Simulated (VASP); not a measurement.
# FeS2 (Pa-3) in VASP: further runs

FeS2 is run at these levels: PBE+D3(BJ); tasks: single point, relaxation of cell and atoms.

All numbers are computed with VASP 6.6.1; they aren't measurements. Logs are shortened: lines on timing, memory, paths and dates and some standing lists are left out, and cuts for length are marked.

## (1) The cell of the first run

The structure is cubic, space group Pa-3 (No. 205). Conventional cell: a = 5.347 Å, b = 5.347 Å, c = 5.347 Å, α = 90.00°, β = 90.00°, γ = 90.00°. Within 2.9 Å of Fe (site symmetry -3) lie 6 S at 2.23 Å. Within 2.9 Å of S (site symmetry 3) lie 1 S at 2.18 Å and 3 Fe at 2.23 Å.

## (2) Single point, PBE+D3(BJ)

The input, INCAR:

```
PREC = Accurate
ENCUT = 520
EDIFF = 1E-6
ISMEAR = 0
SIGMA = 0.02
LREAL = F
LASPH = T
NELM = 100
ALGO = Normal
ISIF = 2
LWAVE = F
LCHARG = F
GGA = PE
IVDW = 12
NBANDS = 52
```

The input, KPOINTS:

```
regular mesh
0
Gamma
  6 6 6
```

The input, POSCAR:

```
FeS2
1.0
    5.3471127621      0.0000000000      0.0000000000
    0.0000000000      5.3471127621      0.0000000000
    0.0000000000      0.0000000000      5.3471127621
Fe S
4 8
Direct
    0.0000000000      0.0000000000      0.0000000000
    0.5000000000      0.0000000000      0.5000000000
    0.5000000000      0.5000000000      0.0000000000
    0.0000000000      0.5000000000      0.5000000000
    0.3823845019      0.3823845019      0.3823845019
    0.1176154981      0.6176154981      0.8823845019
    0.8823845019      0.1176154981      0.6176154981
    0.6176154981      0.8823845019      0.1176154981
    0.6176154981      0.6176154981      0.6176154981
    0.8823845019      0.3823845019      0.1176154981
    0.1176154981      0.8823845019      0.3823845019
    0.3823845019      0.1176154981      0.8823845019
```

Potentials or basis: VASP PAW PBE potentials, release 64 (Fe, S).

Run with:

```sh
$ cat potpaw_PBE.64/Fe/POTCAR potpaw_PBE.64/S/POTCAR > POTCAR
$ mpirun -np 1 vasp_std > vasp.out
```

OUTCAR:

```text
PREC = Accurate
   ENCUT = 520
   EDIFF = 1E-6
   ISMEAR = 0
   LREAL = F
   LASPH = T
   NELM = 100
   ISIF = 2
   GGA = PE
   IVDW = 12
 IVDW          = 12

 ion  position               nearest neighbor table
   1  0.000  0.000  0.000-   6 2.23   7 2.23   8 2.23  10 2.23  11 2.23  12 2.23
   2  0.500  0.000  0.500-   5 2.23   7 2.23   8 2.23   9 2.23  11 2.23  12 2.23
   3  0.500  0.500  0.000-   5 2.23   6 2.23   8 2.23   9 2.23  10 2.23  12 2.23
   4  0.000  0.500  0.500-   5 2.23   6 2.23   7 2.23   9 2.23  10 2.23  11 2.23
   5  0.382  0.382  0.382-   9 2.18   3 2.23   4 2.23   2 2.23
   6  0.118  0.618  0.882-  10 2.18   3 2.23   4 2.23   1 2.23
   7  0.882  0.118  0.618-  11 2.18   2 2.23   4 2.23   1 2.23
   8  0.618  0.882  0.118-  12 2.18   2 2.23   3 2.23   1 2.23
   9  0.618  0.618  0.618-   5 2.18   3 2.23   4 2.23   2 2.23
  10  0.882  0.382  0.118-   6 2.18   3 2.23   4 2.23   1 2.23
  11  0.118  0.882  0.382-   7 2.18   2 2.23   4 2.23   1 2.23
  12  0.382  0.118  0.882-   8 2.18   2 2.23   3 2.23   1 2.23

  LATTYP: Found a simple cubic cell.
 ALAT       =     5.3471127621

  Lattice vectors:

 A1 = (   5.3471127621,   0.0000000000,   0.0000000000)
 A2 = (   0.0000000000,   5.3471127621,   0.0000000000)
 A3 = (   0.0000000000,   0.0000000000,   5.3471127621)

Analysis of symmetry for initial positions (statically):
=====================================================================
 Subroutine PRICEL returns:
 Original cell was already a primitive cell.

 Routine SETGRP: Setting up the symmetry group for a
 simple cubic supercell.

 Subroutine GETGRP returns: Found 24 space group operations
 (whereof  6 operations were pure point group operations)
 out of a pool of 48 trial point group operations.

The static configuration has the point symmetry S_6 .
 The point group associated with its full space group is T_h .

Analysis of symmetry for dynamics (positions and initial velocities):
=====================================================================
 Subroutine PRICEL returns:
 Original cell was already a primitive cell.

 Routine SETGRP: Setting up the symmetry group for a
 simple cubic supercell.

 Subroutine GETGRP returns: Found 24 space group operations
 (whereof  6 operations were pure point group operations)
 out of a pool of 48 trial point group operations.

The dynamic configuration has the point symmetry S_6 .
 The point group associated with its full space group is T_h .

 Subroutine INISYM returns: Found 24 space group operations
 (whereof  6 operations are pure point group operations),
 and found     1 'primitive' translations

----------------------------------------------------------------------------------------

                                     Primitive cell

  volume of cell :     152.8826

  direct lattice vectors                    reciprocal lattice vectors
     5.347112762  0.000000000  0.000000000     0.187016815  0.000000000  0.000000000
     0.000000000  5.347112762  0.000000000     0.000000000  0.187016815  0.000000000
     0.000000000  0.000000000  5.347112762     0.000000000  0.000000000  0.187016815

  length of vectors
     5.347112762  5.347112762  5.347112762     0.187016815  0.187016815  0.187016815

  position of ions in fractional coordinates (direct lattice)
     0.000000000  0.000000000  0.000000000
     0.500000000  0.000000000  0.500000000
     0.500000000  0.500000000  0.000000000
     0.000000000  0.500000000  0.500000000
     0.382384502  0.382384502  0.382384502
     0.117615498  0.617615498  0.882384502
     0.882384502  0.117615498  0.617615498
     0.617615498  0.882384502  0.117615498
     0.617615498  0.617615498  0.617615498
     0.882384502  0.382384502  0.117615498
     0.117615498  0.882384502  0.382384502
     0.382384502  0.117615498  0.882384502

  ion indices of the primitive-cell ions
   primitive index   ion index
                 1           1
                 2           2
                 3           3
                 4           4
                 5           5
                 6           6
                 7           7
                 8           8
                 9           9
                10          10
                11          11
                12          12

----------------------------------------------------------------------------------------

 KPOINTS: regular mesh

Automatic generation of k-mesh.
 Grid dimensions read from file:
 generate k-points for:    6    6    6

 Generating k-lattice:

  Cartesian coordinates                     Fractional coordinates (reciprocal lattice)
     0.031169469  0.000000000  0.000000000     0.166666667  0.000000000  0.000000000
     0.000000000  0.031169469  0.000000000     0.000000000  0.166666667  0.000000000
     0.000000000  0.000000000  0.031169469     0.000000000  0.000000000  0.166666667

  Length of vectors
     0.031169469  0.031169469  0.031169469

  Shift w.r.t. Gamma in fractional coordinates (k-lattice)
     0.000000000  0.000000000  0.000000000

 Subroutine IBZKPT returns following result:
 ===========================================

 Found     24 irreducible k-points:

 Following reciprocal coordinates:
            Coordinates               Weight
  0.000000  0.000000  0.000000      1.000000
  0.166667  0.000000  0.000000      6.000000
  0.333333  0.000000  0.000000      6.000000
  0.500000  0.000000  0.000000      3.000000
  0.166667  0.166667  0.000000     12.000000
  0.333333  0.166667  0.000000     12.000000
[... 16 lines left out ...]
  0.500000  0.500000  0.333333      6.000000
  0.500000  0.500000  0.500000      1.000000
   k-points           NKPTS =     24   k-points in BZ     NKDIM =     24   number of bands    NBANDS=     52
   number of dos      NEDOS =    301   number of ions     NIONS =     12
   total plane-waves  NPLWV =  64000
   dimension x,y,z NGX =    40 NGY =   40 NGZ =   40
   dimension x,y,z NGXF=    80 NGYF=   80 NGZF=   80
   ions per type =               4   8
   NGX,Y,Z   is equivalent  to a cutoff of  12.44, 12.44, 12.44 a.u.
   NGXF,Y,Z  is equivalent  to a cutoff of  24.87, 24.87, 24.87 a.u.
 SYSTEM =  unknown system
   PREC   = accura    normal or accurate (medium, high low for compatibility)
   ISTART =      0    job   : 0-new  1-cont  2-samecut
   ICHARG =      2    charge: 1-file 2-atom 10-const
   ISPIN  =      1    spin polarized calculation?
   LNONCOLLINEAR =      F non collinear calculations
   LSORBIT =      F    spin-orbit coupling
   LASPH  =      T    aspherical Exc in radial PAW
   ENCUT  =  520.0 eV  38.22 Ry    6.18 a.u.   9.94  9.94  9.94*2*pi/ulx,y,z
   NELM   =    100;   NELMIN=  2; NELMDL= -5     # of ELM steps
   EDIFF  = 0.1E-05   stopping-criterion for ELM
   LREAL  =      F    real-space projection
   EDIFFG = 0.1E-04   stopping-criterion for IOM
   NSW    =      0    number of steps for IOM
   IBRION =     -1    ionic relax: 0-MD 1-quasi-New 2-CG
   NFREE  =      0    steps in history (QN), initial steepest desc. (CG)
   ISIF   =      2    stress and relaxation
   ISYM   =      2    0-nonsym 1-usesym 2-fastsym
   POTIM  = 0.5000    time-step for ionic-motion
   TEBEG  =    0.0;   TEEND  =   0.0 temperature during run
   PSTRESS=    0.0 pullay stress
   NELECT =      80.0000    total number of electrons
   NUPDOWN=      -1.0000    fix difference up-down
   EMIN   =  10.00;   EMAX   =-10.00  energy-range for DOS
   EFERMI =   0.00;   METHOD = LEGACY
   ISMEAR =     0;   SIGMA  =   0.02  broadening in eV -4-tet -1-fermi 0-gaus
   EFERMI_NEDOS =   21; number of points for ismear=-14 and -15
   IALGO  =     38    algorithm
   IMIX   =      4    mixing-type and parameters
     AMIX     =   0.40;   BMIX     =  1.00
     AMIX_MAG =   1.60;   BMIX_MAG =  1.00
  volume/ion in A,a.u.               =      12.74        85.98
  Fermi-wavevector in a.u.,A,eV,Ry     =   1.319225  2.492973 23.678956  1.740354
  Thomas-Fermi vector in A             =   2.449138
   LORBIT       =      0    0 simple, 1 ext, 2 COOP (PROOUT), +10 PAW based schemes
   GGA     = PE    functional components
   LHFCALC =     F    Hartree Fock is set to
   AEXX    =    0.0000 exact exchange contribution
   IVDW    =    12    specifies the selected vdW correction
   LEPSILON=     F    determine dielectric tensor
   LRPA    =     F    only Hartree local field effects (RPA)
 non-spin polarized calculation
 Gauss-broadening in eV      SIGMA  =   0.02
  energy-cutoff  :      520.00
  volume of cell :      152.88
 maximum number of plane-waves:      4224
   NGX = 19   NGY = 19   NGZ = 19

 number of electron      80.0000044 magnetization

 Free energy of the ion-electron system (eV)
  ---------------------------------------------------
  ext. energy  EPLUGINS =         0.00000000
  ---------------------------------------------------
  free energy    TOTEN  =       -72.03227487 eV

  energy without entropy =      -72.03227487  energy(sigma->0) =      -72.03227487

 E-fermi :   8.4093     XC(G=0): -12.0968

 val. band max:        8.2940748612   @ k =   0.1667   0.1667   0.1667
 cond. band min:       8.6802161774   @ k =   0.0000   0.0000   0.0000
 fundamental gap:      0.3861413162
 Fermi energy:         8.4092650853

 k-point     1 :       0.0000    0.0000    0.0000
  band No.  band energies     occupation
      1      -8.7168      2.00000
      2      -6.3695      2.00000
      3      -6.3695      2.00000
      4      -6.3695      2.00000
      5      -4.1405      2.00000
      6      -4.1405      2.00000
[... 44 lines left out ...]
     51      12.4548      0.00000
     52      12.4548      0.00000
[... 1263 lines left out ...]
     51      11.5668      0.00000
     52      11.5668      0.00000

------------------------ aborting loop because EDIFF is reached ----------------------------------------

 Edisp (eV)   -5.09896

 E8    (eV) :    -1.9674

  FORCE on cell =-STRESS in cart. coord.  units (eV):
  Direction    XX          YY          ZZ          XY          YZ          ZX
  --------------------------------------------------------------------------------------
  -------------------------------------------------------------------------------------
  Total       0.14795     0.14795     0.14795    -0.00000     0.00000     0.00000
  in kB       1.55046     1.55046     1.55046    -0.00000     0.00000     0.00000
  external pressure =        1.55 kB  Pullay stress =        0.00 kB

 VOLUME and BASIS-vectors are now :
 -----------------------------------------------------------------------------
  energy-cutoff  :      520.00
  volume of cell :      152.88
      direct lattice vectors                 reciprocal lattice vectors
     5.347112762  0.000000000  0.000000000     0.187016815  0.000000000  0.000000000
     0.000000000  5.347112762  0.000000000     0.000000000  0.187016815  0.000000000
     0.000000000  0.000000000  5.347112762     0.000000000  0.000000000  0.187016815

 POSITION                                       TOTAL-FORCE (eV/Angst)
 -----------------------------------------------------------------------------------
      0.00000      0.00000      0.00000         0.000000     -0.000000      0.000000
      2.67356      0.00000      2.67356         0.000000     -0.000000      0.000000
      2.67356      2.67356      0.00000         0.000000     -0.000000      0.000000
      0.00000      2.67356      2.67356         0.000000     -0.000000      0.000000
      2.04465      2.04465      2.04465         0.048216      0.048216      0.048216
      0.62890      3.30246      4.71821        -0.048216     -0.048216      0.048216
      4.71821      0.62890      3.30246         0.048216     -0.048216     -0.048216
      3.30246      4.71821      0.62890        -0.048216      0.048216     -0.048216
      3.30246      3.30246      3.30246        -0.048216     -0.048216     -0.048216
      4.71821      2.04465      0.62890         0.048216      0.048216     -0.048216
      0.62890      4.71821      2.04465        -0.048216      0.048216      0.048216
      2.04465      0.62890      4.71821         0.048216     -0.048216      0.048216
 -----------------------------------------------------------------------------------
    total drift:                               -0.000000      0.000000      0.000000

  FREE ENERGIE OF THE ION-ELECTRON SYSTEM (eV)
  ---------------------------------------------------
  free  energy   TOTEN  =       -77.1312313907 eV

  energy  without entropy=      -77.1312313907  energy(sigma->0) =      -77.13123139
```

Wall time 3.7 min (1 thread of Intel Xeon 6975P-C (Granite Rapids), shared host); peak memory 0.33 GiB.

Results:

| Item | Value |
| --- | --- |
| Free energy | -77.1312 eV |
| Pressure | 0.2 GPa |
| Largest force | 0.084 eV/Å |
| Band gap on the k mesh | 0.39 eV, indirect (least direct gap 0.44 eV) |
| Dispersion energy per atom | -0.425 eV |

Forces in eV/Å, atoms in the order of the input:
```
Fe   0.000  0.000  0.000
Fe   0.000  0.000  0.000
Fe   0.000  0.000  0.000
Fe   0.000  0.000  0.000
S    0.048  0.048  0.048
S   -0.048 -0.048  0.048
S    0.048 -0.048 -0.048
S   -0.048  0.048 -0.048
S   -0.048 -0.048 -0.048
S    0.048  0.048 -0.048
S   -0.048  0.048  0.048
S    0.048 -0.048  0.048
```

A k mesh can miss the band edges. Spin polarisation is off, so any magnetic state and its effect on volume and gap are missing.

## (3) Relaxation of cell and atoms, PBE+D3(BJ)

This run uses another cell than the first one, of 13.25 Å³/atom, 1.040 times its volume.

The input, INCAR:

```
SYSTEM = FeS2
ALGO = Normal
EDIFF = 1E-6
EDIFFG = -0.005
ENCUT = 600
GGA = PE
IBRION = 2
ISIF = 3
ISMEAR = 0
IVDW = 12
LASPH = .True.
LCHARG = .False.
LREAL = .False.
LWAVE = .False.
NELM = 100
NSW = 80
PREC = Accurate
SIGMA = 0.02
```

The input, KPOINTS:

```
k-points
0
Gamma
  6 6 6
  0 0 0
```

The input, POSCAR:

```
FeS2
1.0
    5.4178000000      0.0000000000      0.0000000000
    0.0000000000      5.4178000000      0.0000000000
    0.0000000000      0.0000000000      5.4178000000
Fe S
4 8
Direct
    0.0000000000      0.0000000000      0.0000000000
    0.5000000000      0.0000000000      0.5000000000
    0.5000000000      0.5000000000      0.0000000000
    0.0000000000      0.5000000000      0.5000000000
    0.3848200000      0.3848200000      0.3848200000
    0.1151800000      0.6151800000      0.8848200000
    0.8848200000      0.1151800000      0.6151800000
    0.6151800000      0.8848200000      0.1151800000
    0.6151800000      0.6151800000      0.6151800000
    0.8848200000      0.3848200000      0.1151800000
    0.1151800000      0.8848200000      0.3848200000
    0.3848200000      0.1151800000      0.8848200000
```

Potentials or basis: VASP PAW PBE potentials, release 64 (Fe, S).

Run with:

```sh
$ cat potpaw_PBE.64/Fe/POTCAR potpaw_PBE.64/S/POTCAR > POTCAR
$ mpirun -np 1 vasp_std > vasp.out
```

Run time: 19 min. Hardware: 1 thread of Intel Xeon 6975P-C (Granite Rapids), shared host; peak memory 0.44 GiB.

The run converged. Its results:

| Quantity | Value |
| --- | --- |
| Free energy | -77.1360 eV |
| Relaxed volume | 12.75 Å³/atom |
| Relaxed cell | a = 5.349 Å, b = 5.349 Å, c = 5.349 Å, α = 90.00°, β = 90.00°, γ = 90.00° |
| Space group after relaxing (to 0.05 Å) | Pa-3 (No. 205) |
| Energy gained by relaxing | 10.8 meV/atom |
| Ionic steps | 5 |
| Pressure after relaxing | 0.0 GPa |
| Band gap on the k mesh | 0.44 eV, indirect (least direct gap 0.49 eV) |
| Dispersion energy per atom | -0.425 eV |

Forces on the atoms (eV/Å):
```
Fe   0.000  0.000  0.000
Fe   0.000  0.000  0.000
Fe   0.000  0.000  0.000
Fe   0.000  0.000  0.000
S   -0.002 -0.002 -0.002
S    0.002  0.002 -0.002
S   -0.002  0.002  0.002
S    0.002 -0.002  0.002
S    0.002  0.002  0.002
S   -0.002 -0.002  0.002
S    0.002 -0.002 -0.002
S   -0.002  0.002 -0.002
```

The path:
```tsv
step	energy change (eV)	largest force (eV/Å)	pressure (GPa)	volume (Å³)
1	0.0000	0.2332	-5.75	159.03
2	-0.0414	0.1648	5.88	148.33
3	-0.1200	0.2036	0.25	152.95
4	-0.1288	0.0329	0.06	153.01
5	-0.1291	0.0029	0.02	153.02
```

Final structure:
```
CELL_PARAMETERS angstrom
5.34869 0.00000 0.00000
0.00000 5.34869 0.00000
0.00000 0.00000 5.34869
ATOMIC_POSITIONS crystal
Fe 0.00000 0.00000 0.00000
Fe 0.50000 0.00000 0.50000
Fe 0.50000 0.50000 0.00000
Fe 0.00000 0.50000 0.50000
S 0.38296 0.38296 0.38296
S 0.11704 0.61704 0.88296
S 0.88296 0.11704 0.61704
S 0.61704 0.88296 0.11704
S 0.61704 0.61704 0.61704
S 0.88296 0.38296 0.11704
S 0.11704 0.88296 0.38296
S 0.38296 0.11704 0.88296
```

Levels at points of the mesh, in eV from the valence-band top:
```
           k point  band 37  band 38  band 39  band 40  band 41  band 42  band 43  band 44
(0.00, 0.00, 0.00)    -0.29    -0.29    -0.29    -0.05     0.44     1.64     1.64     1.64
(0.50, 0.00, 0.00)    -0.14    -0.14     0.00     0.00     1.67     1.67     1.76     1.76
(0.50, 0.50, 0.00)    -0.13    -0.13    -0.13    -0.13     1.92     1.92     1.92     1.92
(0.50, 0.50, 0.50)    -0.38    -0.38    -0.38    -0.38     1.59     1.59     1.59     1.59
```

A k mesh can miss the band edges. Spin polarisation is off, so any magnetic state and its effect on volume and gap are missing.
